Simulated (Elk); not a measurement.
The system is KF (Carobbiite).

```
K F
1.0
     0.00000    2.67185    2.67185
     2.67185    0.00000    2.67185
     2.67185    2.67185    0.00000
K F
1 1
Cartesian
  0.0000 0.0000 0.0000
  2.6719 2.6719 2.6719
```

Base run:

```yaml
Program: Elk 11.2.3 (patched build)
Functional: PBEsol
Potentials_or_basis: APW+lo converged
rgkmax: 10
k_mesh: 9 × 9 × 9
Occupations: fermi-dirac, width 0.05 eV
Spin: no spin polarisation
```

Its results: band gap on the k mesh 6.04 eV, direct.

**Question.** The run is repeated on the same cell with these changes: functional from PBEsol to PBE; muffin-tin radii from K 2.4, F 2.0 bohr to F 2.0, K 2.4 bohr. What comes out?

**Answer.** Band gap on the k mesh 6.18 eV, direct.

Caveats: an odd mesh through Γ misses points on the zone boundary, where band edges often lie.

Not every run made on this cell is shown here.

Wall-clock times with 2 atoms in the input: PBE single point, 31 s on 4 threads of Arm Neoverse V1; PBEsol single point, 31 s on 4 threads of Arm Neoverse V2. Each time covers all that its run computed. The hosts were shared with other jobs, which can slow a run.
